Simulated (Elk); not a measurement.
Where the states of PrAg lie

```cif
data_structure
_symmetry_space_group_name_H-M 'Pm-3m'
_symmetry_Int_Tables_number 221
_cell_length_a 3.7800
_cell_length_b 3.7800
_cell_length_c 3.7800
_cell_angle_alpha 90.000
_cell_angle_beta 90.000
_cell_angle_gamma 90.000
_cell_volume 54.01
loop_
_atom_site_label
_atom_site_type_symbol
_atom_site_symmetry_multiplicity
_atom_site_Wyckoff_symbol
_atom_site_fract_x
_atom_site_fract_y
_atom_site_fract_z
_atom_site_occupancy
Pr1 Pr 1 b 0.50000 0.50000 0.50000 1
Ag1 Ag 1 a 0.00000 0.00000 0.00000 1
```

The runs use the primitive cell with vectors (3.780, 0.000, 0.000), (0.000, 3.780, 0.000), (0.000, 0.000, 3.780) Å, to which the k mesh refers.

Symmetry: Pm-3m, No. 221, cubic system. The conventional cell has a = 3.780 Å, b = 3.780 Å, c = 3.780 Å, α = 90.00°, β = 90.00°, γ = 90.00°. Around Pr (site symmetry m-3m) lie 8 Ag at 3.27 Å. Ag (site symmetry m-3m) is surrounded by 8 Pr at 3.27 Å.

The geometry is COD entry 1509511, unchecked; take it as a test cell.

Semilocal functionals without a Hubbard term describe localised f shells poorly; where the shell is localised, the real material differs.

Runs of this kind can end on a higher state of the open shell or of the magnetic order, so this needn't be the ground state of the method.

Spin–orbit coupling is left out, though it moves levels of the heavy atoms by tenths of an eV or more.

All numbers below come from Elk 11.2.3 with local patches, DFT, PBE, all-electron APW+lo, Dirac cores, scalar-relativistic bands.

Settings: a Γ-centred 9×9×9 k mesh, Fermi–Dirac smearing of 0.0816 eV, R·Kmax = 8 on the mean sphere radius, lmax = 10, spin-polarised from start moments Pr1 up, ending with a cell moment of 2.51 μB; no run of a second program bears this one out, and levels, gaps and moments can depend on Elk's basis and start.

(1) Which of the resolved shells contributes most within 0.3 eV of the Fermi level?

(2) Where is the centre of the filled Pr f states between -15 eV and the top of the filled states?

(3) Tabulate the density of states.

## Answers

(1) Pr f, with 82 % of all states there; Pr d follows with 5 %.

(2) -0.28 eV from the Fermi level.

(3) States per eV and cell, averaged over 0.6 eV, from -5.5 to 3.5 eV, with energies (bin centres) from the Fermi level; empty bins are left out. The partial columns, the largest 5 alone, are parts inside the muffin-tin spheres by angular momentum, or the part between the spheres (interstitial), summed over atoms of an element and both spins.
```
E (eV)  spin-up  spin-down  Pr f   Ag d  interstitial  Pr d  Ag p
  -5.3     0.84       0.66  0.00   1.22          0.21  0.02  0.00
  -4.8     6.45       6.44  0.03  11.19          1.31  0.15  0.01
  -4.2     1.58       1.71  0.01   2.86          0.31  0.02  0.01
  -3.6     0.22       0.18  0.00   0.05          0.20  0.01  0.01
  -3.0     0.40       0.29  0.01   0.05          0.34  0.04  0.02
  -2.4     0.81       0.77  0.02   0.17          0.71  0.17  0.03
  -1.9     0.11       0.31  0.01   0.03          0.19  0.06  0.02
  -1.3     0.33       0.12  0.03   0.02          0.23  0.07  0.05
  -0.7     1.13       0.47  0.32   0.06          0.70  0.26  0.16
  -0.1     7.80       0.93  6.81   0.13          1.06  0.43  0.19
   0.5     5.63       0.98  4.45   0.14          1.05  0.71  0.15
   1.0     0.74       3.34  2.22   0.09          0.92  0.64  0.14
   1.6     1.08       8.95  8.08   0.08          0.97  0.70  0.13
   2.2     0.84       1.85  1.11   0.05          0.64  0.73  0.11
   2.8     0.82       1.02  0.23   0.06          0.60  0.78  0.10
   3.3     1.14       0.82  0.12   0.11          0.63  0.93  0.07
```

Run time: the Elk run behind this (2 atoms in its input) took 2 min of wall time on one thread of AMD EPYC 9R45 (Zen 5). Command: `OMP_NUM_THREADS=1 elk`. The host was shared, so the time is rough.
